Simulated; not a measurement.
Here is a calculation.

File input.yaml:

```yaml
crystal:
  lattice:
    - [0.0, 2.927, 2.927]
    - [2.927, 0.0, 2.927]
    - [2.927, 2.927, 0.0]
  atoms:
    - { symbol: La, position: [0.0, 0.0, 0.0] }
    - { symbol: S, position: [0.5, 0.5, 0.5] }
hamiltonian:
  xc: r2scan
  pseudopotentials: { kind: paw }
kpoints:
  mp_grid: { grid: [8, 8, 8] }
  band_path:
    path:
      - [[0.0, 0.0, 0.0], [0.5, 0.0, 0.5], [0.5, 0.25, 0.75], [0.375, 0.375, 0.75], [0.0, 0.0, 0.0], [0.5, 0.5, 0.5], [0.625, 0.25, 0.625], [0.5, 0.25, 0.75], [0.5, 0.5, 0.5], [0.375, 0.375, 0.75]]
      - [[0.625, 0.25, 0.625], [0.5, 0.0, 0.5]]
    npoints: 14
scf:
  occupations: { method: fermi_dirac, width: 0.05 }
  n_extra_bands: 6
output:
  forces: true
  stress: true
  eigenvalues: true
  fatbands: false
```

Potentials or basis: built-in PAW.

Launch:

```console
$ dft run input.yaml --threads 2 --pin off --max-ram 5632MiB --backend cpu --events-out ev --progress --plain --runs-dir out
```

Question: Predict the band gap on the k mesh.

Answer: None (metal or under the smearing width).

Question: Estimate the pressure.

Answer: 1.6 GPa.

Levels at the corners of the path, in eV from the Fermi level:
```csv
point,band 5,band 6,band 7,band 8,band 9,band 10,band 11,band 12
Γ,-14.78,-3.69,-3.69,-3.69,0.18,0.18,0.18,1.20
X,-14.69,-4.09,-3.73,-3.73,-1.93,1.89,1.89,2.02
W,-14.09,-5.16,-4.16,-4.16,0.50,0.50,1.96,1.96
K,-14.13,-4.84,-4.46,-4.18,-0.51,1.62,1.77,1.96
Γ,-14.78,-3.69,-3.69,-3.69,0.18,0.18,0.18,1.20
L,-13.19,-6.16,-5.19,-5.19,1.26,1.67,1.67,2.05
U,-14.13,-4.84,-4.46,-4.18,-0.51,1.62,1.77,1.96
W,-14.09,-5.16,-4.16,-4.16,0.50,0.50,1.96,1.96
L,-13.19,-6.16,-5.19,-5.19,1.26,1.67,1.67,2.05
K,-14.13,-4.84,-4.46,-4.18,-0.51,1.62,1.77,1.96
U,-14.13,-4.84,-4.46,-4.18,-0.51,1.62,1.77,1.96
X,-14.69,-4.09,-3.73,-3.73,-1.93,1.89,1.89,2.02
```

Caveat: the magnetic or orbital state may not be the lowest; spin-orbit coupling is left out, which moves the levels of the heavy elements; the PAW data sets come from PBE, with cores solved anew for the run's functional, which leaves a small shift of forces and pressure.

Run time: the r2SCAN band structure behind this (2 atoms in its input) took 11 s on 2 threads of AMD EPYC 7R13 (Zen 3), with a peak memory of 0.52 GiB. The host was shared, and the program was a development build.
